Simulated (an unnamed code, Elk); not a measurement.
Files that Elk wrote for YHg, in atomic units. Computed with DFT, PBE, all-electron APW+lo, Dirac cores, scalar-relativistic bands (Elk 11.2.3 with local patches).

```xyz
2
Lattice="3.6820 0.0000 0.0000 0.0000 3.6820 0.0000 0.0000 0.0000 3.6820" Properties=species:S:1:pos:R:3 pbc="T T T"
Y     1.8410    1.8410    1.8410
Hg    0.0000    0.0000    0.0000
```

The cell is COD entry 1523310, as deposited and not checked against the literature; nothing was relaxed.

Numerical set-up: a Γ-centred 8×8×8 k mesh, Fermi–Dirac smearing of 0.0816 eV, R·Kmax = 8 on the mean sphere radius, lmax = 10, no spin polarisation; the unnamed code's LAPW agrees with Elk's plain run of this crystal in finding no gap (where the two part, Elk's levels and gaps are left out).

Spin polarisation is left out, and whether a magnetic state lies lower isn't shown here.

EVALCORE.OUT

```
Species :    1 (Y), atom :    1
 n =  1, l =  0, k =  1 :   -619.1493947    
 n =  2, l =  0, k =  1 :   -84.43582310    
 n =  2, l =  1, k =  1 :   -77.03390077    
 n =  2, l =  1, k =  2 :   -74.21327179    
 n =  3, l =  0, k =  1 :   -13.09151937    
 n =  3, l =  1, k =  1 :   -10.36912044    
 n =  3, l =  1, k =  2 :   -9.928245508    
 n =  3, l =  2, k =  2 :   -5.139457768    
 n =  3, l =  2, k =  3 :   -5.060628147    
Species :    2 (Hg), atom :    1
 n =  1, l =  0, k =  1 :   -3051.653009    
 n =  2, l =  0, k =  1 :   -540.1101180    
 n =  2, l =  1, k =  1 :   -518.0950262    
 n =  2, l =  1, k =  2 :   -446.5017211    
 n =  3, l =  0, k =  1 :   -127.8840822    
 n =  3, l =  1, k =  1 :   -117.9907517    
 n =  3, l =  1, k =  2 :   -102.1316408    
 n =  3, l =  2, k =  2 :   -85.79629060    
 n =  3, l =  2, k =  3 :   -82.39895164    
 n =  4, l =  0, k =  1 :   -27.83830197    
 n =  4, l =  1, k =  1 :   -23.59964529    
 n =  4, l =  1, k =  2 :   -19.77018384    
 n =  4, l =  2, k =  2 :   -12.85452803    
 n =  4, l =  2, k =  3 :   -12.14065676    
 n =  4, l =  3, k =  3 :   -3.241569276    
 n =  4, l =  3, k =  4 :   -3.087365497    
 n =  5, l =  0, k =  1 :   -3.964223759
```

LINENGY.OUT

```
Species : 1 (Y), atom : 1
 APW functions :
  l = 0, energy derivative = 0 :   0.1500000000    
  l = 1, energy derivative = 0 :   0.1500000000    
  l = 2, energy derivative = 0 :   0.1500000000    
  l = 3, energy derivative = 0 :   0.1500000000    
  l = 4, energy derivative = 0 :   0.1500000000    
  l = 5, energy derivative = 0 :   0.1500000000    
  l = 6, energy derivative = 0 :   0.1500000000    
  l = 7, energy derivative = 0 :   0.1500000000    
  l = 8, energy derivative = 0 :   0.1500000000    
  l = 9, energy derivative = 0 :   0.1500000000    
  l = 10, energy derivative = 0 :   0.1500000000    
 local-orbital functions :
  l.o. = 1, l = 0, energy derivative = 0 :   0.1500000000    
  l.o. = 1, l = 0, energy derivative = 1 :   0.1500000000    
  l.o. = 2, l = 1, energy derivative = 0 :   0.1500000000    
  l.o. = 2, l = 1, energy derivative = 1 :   0.1500000000    
  l.o. = 3, l = 2, energy derivative = 0 :   0.1500000000    
  l.o. = 3, l = 2, energy derivative = 1 :   0.1500000000    
  l.o. = 4, l = 0, energy derivative = 0 :   0.1500000000    
  l.o. = 4, l = 0, energy derivative = 0 :   -1.302473191    
  l.o. = 5, l = 1, energy derivative = 0 :   0.1500000000    
  l.o. = 5, l = 1, energy derivative = 0 :  -0.5533817139    
Species : 2 (Hg), atom : 1
 APW functions :
  l = 0, energy derivative = 0 :   0.1500000000    
  l = 1, energy derivative = 0 :   0.1500000000    
  l = 2, energy derivative = 0 :   0.1500000000    
  l = 3, energy derivative = 0 :   0.1500000000    
  l = 4, energy derivative = 0 :   0.1500000000    
  l = 5, energy derivative = 0 :   0.1500000000    
  l = 6, energy derivative = 0 :   0.1500000000    
  l = 7, energy derivative = 0 :   0.1500000000    
  l = 8, energy derivative = 0 :   0.1500000000    
  l = 9, energy derivative = 0 :   0.1500000000    
  l = 10, energy derivative = 0 :   0.1500000000    
 local-orbital functions :
  l.o. = 1, l = 0, energy derivative = 0 :   0.1500000000    
  l.o. = 1, l = 0, energy derivative = 1 :   0.1500000000    
  l.o. = 2, l = 1, energy derivative = 0 :   0.1500000000    
  l.o. = 2, l = 1, energy derivative = 1 :   0.1500000000    
  l.o. = 3, l = 2, energy derivative = 0 :   0.1500000000    
  l.o. = 3, l = 2, energy derivative = 1 :   0.1500000000    
  l.o. = 4, l = 1, energy derivative = 0 :   0.1500000000    
  l.o. = 4, l = 1, energy derivative = 0 :   -2.064678982    
  l.o. = 5, l = 2, energy derivative = 0 :   0.1500000000    
  l.o. = 5, l = 2, energy derivative = 0 :   0.3089329071E-01
```

Q: The reference level, the Fermi level, lies at 0.28096 Ha. How far below it, in eV, is the 3d5/2 level of the first atom?

A: 145.35 eV.

Wall-clock times with 2 atoms in the input: unnamed code, 38 s on one thread (processor not recorded). Some hosts were shared, so the times are rough. The unnamed code was a development build.
